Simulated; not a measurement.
## ZrO under changes of volume

One of the cells (12.326 Å³/atom); the others are scaled copies at fixed shape and fractional positions:

```xyz
2
Lattice="0.0000 2.3100 2.3100 2.3100 0.0000 2.3100 2.3100 2.3100 0.0000" Properties=species:S:1:pos:R:3 pbc="T T T"
Zr    0.0000    0.0000    0.0000
O     2.3100    2.3100    2.3100
```

```yaml
Program: an electronic-structure code
Functional: PBE
Potentials_or_basis: built-in PAW
Cutoff: "420 eV (not typed: the program's choice for these potentials)"
k_mesh: 10 × 10 × 10
Occupations: fermi-dirac, width 0.05 eV
Spin: no spin polarisation
```

| volume (Å³/atom) | energy over the lowest point (meV/atom) | pressure (GPa) |
| --- | --- | --- |
| 11.587 | ? | ? |
| 11.833 | 4.91 | 5.3 |
| 12.080 | 0.00 | 1.1 |
| 12.326 | 1.56 | -3.0 |
| 12.573 | 9.13 | -6.6 |
| 12.819 | 21.98 | -9.8 |
| 13.066 | 39.29 | -12.4 |

Task: What does the run at 11.587 Å³/atom give?

Result: Energy over the lowest point 16.33 meV/atom; pressure 9.9 GPa.

Worked out: A Birch-Murnaghan fit of order 3 (a polynomial in V^(-2/3)) to the other rows has its minimum at 12.14 Å³/atom with B0 = V·E''(V) = 207 GPa and B' = 5.0. It gives 17.40 meV/atom at 11.587 Å³/atom, against the run's 16.33, and -dE/dV = 10.8 GPa, against 9.9.

Energies are extrapolated to zero smearing.

Run times: 7 timed runs behind this (PBE single point; inputs of 2 atoms) took 0.68 to 0.99 s of wall time each (median 0.86 s), on one thread of Intel Xeon 6975P-C (Granite Rapids). Launch command: `dft run input.yaml --threads 1 --pin off --max-ram 2560MiB --backend cpu --events-out ev --progress --plain --runs-dir out`. The hosts were shared, and the program was a development build.
